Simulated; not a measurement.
## CuNiPd, space group P3m1: an equation of state with a fit, step by step

Program: the Python package of the program (0.2.0).

Run as a notebook:

**Cell 1**
```python
import warnings

import dft as az
import numpy as np
from pymatgen.analysis.eos import EOS
```

**Cell 2**
```python
SETTINGS = {
    "occupations": "fermi_dirac",
    "smearing_width": 0.05,
    "xc": "pbesol",
    "ecut": 500,
    "kgrid": (12, 12, 5),
}
```

**Cell 3**
```python
vectors0 = np.array([
    [2.659189, 0.0, 0.0],
    [-1.329594, 2.302925, 0.0],
    [0.0, 0.0, 6.352823],
])
sites = [
    ("Cu", (0.0, 0.0, 0.012732), 0.0),
    ("Ni", (2 / 3, 1 / 3, 0.322274), 1.5),
    ("Pd", (1 / 3, 2 / 3, 0.664993), 0.0),
]
```

**Cell 4**
```python
def make_crystal(cell):
    crystal = az.Crystal(lattice=az.Lattice.of(cell))
    for symbol, position, moment in sites:
        crystal = crystal.atom(symbol, position, moment=moment or None)
    return crystal

warnings.simplefilter("ignore", az.DeckWarning)
```

**Cell 5**
```python
# uniform scaling of the cell
volumes, energies = [], []
for scale in np.linspace(0.88, 1.12, 7):
    cell = vectors0 * scale ** (1 / 3)
    model = make_crystal(cell).calculation()
    model = model.occupations(SETTINGS["occupations"], width=SETTINGS["smearing_width"])
    model = model.spin(az.SpinTreatment.COLLINEAR).functional(SETTINGS["xc"])
    model = model.basis(SETTINGS["ecut"]).kpoints(*SETTINGS["kgrid"])
    rep = model.run().report
    volumes.append(abs(np.linalg.det(cell)) / len(sites))
    energies.append(rep["free_energy_ev"] / len(sites))
    print(f"V = {volumes[-1]:8.4f} A^3/atom  F = {energies[-1]:.5f} eV/atom")

for form in ["vinet"]:
    fit = EOS(eos_name=form).fit(volumes, energies)
    print(f"{form:18s} V0 {fit.v0:8.4f} A^3/atom  B0 {fit.b0_GPa:7.1f} GPa  B1 {fit.b1:5.2f}")
```
Output:
```text
V =  11.4119 A^3/atom  F = -6433.38829 eV/atom
V =  11.9306 A^3/atom  F = -6433.42442 eV/atom
V =  12.4493 A^3/atom  F = -6433.42876 eV/atom
V =  12.9680 A^3/atom  F = -6433.40857 eV/atom
V =  13.4868 A^3/atom  F = -6433.36946 eV/atom
V =  14.0055 A^3/atom  F = -6433.31585 eV/atom
V =  14.5242 A^3/atom  F = -6433.25122 eV/atom
vinet              V0  12.2678 A^3/atom  B0   195.3 GPa  B1  5.04
```

A third-order Birch-Murnaghan fit through the 7 points has its minimum at 12.27 Å³ an atom, 5.4 % below the typed cell, with a bulk modulus of 195 GPa and dB/dP = 5.1. From that minimum the energy rises by 42.1 meV an atom on the compressed side and 179.1 meV on the expanded side.

What to keep in mind:
- Absolute energies stand on the zero of these potentials, so only differences at equal settings mean something.
- The magnetic order follows from the starting moments and needn't be the lowest.
- Shape and fractional positions are held along the curve, so the bulk modulus is an upper value where they are free to relax, by a factor of two or more in layered or hydrogen-bonded cells.
- The structure comes from a database of computed cells and needn't be a stable or known phase.
- The whole script took 5.9 min on 1 thread of Arm Neoverse V1, on a shared host, peak memory 0.64 GiB.
